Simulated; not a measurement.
**Electric field gradients in Li₂CO₃**

The cell is a structure deposited in the COD, ions relaxed with PBE at fixed cell.

```cif
data_Li2CO3
_symmetry_space_group_name_H-M 'C2/c'
_symmetry_Int_Tables_number 15
_cell_length_a 8.3588
_cell_length_b 4.9738
_cell_length_c 6.1938
_cell_angle_alpha 90.000
_cell_angle_beta 114.789
_cell_angle_gamma 90.000
loop_
_atom_site_label
_atom_site_type_symbol
_atom_site_symmetry_multiplicity
_atom_site_Wyckoff_symbol
_atom_site_fract_x
_atom_site_fract_y
_atom_site_fract_z
Li Li 8 f 0.6973 0.9461 0.8346
C C 4 e 0.5000 0.5671 0.2500
O7 O 4 e 0.5000 0.8245 0.2500
O9 O 8 f 0.1474 0.9359 0.3132
```

One atom of each set is listed; the run and its k-mesh use a cell of 12 atoms with edges of 4.86, 4.86, 6.19 Å.

Computed with an electronic-structure code: DFT, PBE, plane waves and PAW, scalar-relativistic, 420 eV cutoff, Γ-centred 6×6×4 k-points, Fermi–Dirac smearing 0.02 eV.

V_zz is the principal component of the electric field gradient with the largest magnitude, η = (V_xx − V_yy)/V_zz and C_Q = eQV_zz/h.

⁶Li: I = 1, Q = -0.8080 mb; 17O: I = 5/2, Q = -25.58 mb. Quadrupole moments are those of Pyykkö's year-2017 table.

Task: Which values are expected at the nuclei?

Result: 

```
site  atoms                                                   first shell  V_zz (10²¹ V/m²)     η  C_Q (MHz)
  Li      4                   4 O at 1.89–2.02 Å; also 3 O at 3.10–3.25 Å             0.084  0.77     -0.002
   C      2                                            3 O at 1.28–1.30 Å              2.64  0.14          –
  O7      2            1 C at 1.28 Å, 2 Li at 1.89 Å; also 2 Li at 3.10 Å            -11.95  0.97       7.39
  O9      4  1 C at 1.30 Å, 3 Li at 1.94–2.02 Å; also 2 Li at 3.10–3.25 Å             12.51  0.88      -7.74
```

At C V_zz stands upright on the plane through its three neighbours (within 1°).

C has no stable isotope with a ground-state quadrupole moment in the table, so no C_Q is given.

With these PAW files V_zz is typically within 2 to 3 % of all-electron values, but misses above 10 % occur on Li. Where η is near 1 the sign of V_zz means little.

The relaxation (4 steps) took 47 s of wall time (47 s of CPU time) and 0.55 GiB at its peak, on 1 thread of Arm Neoverse V2 (aarch64; 32 cores open to the job, memory cap 2.5 GiB, no GPU), a shared host with a load of 0.8 a core.
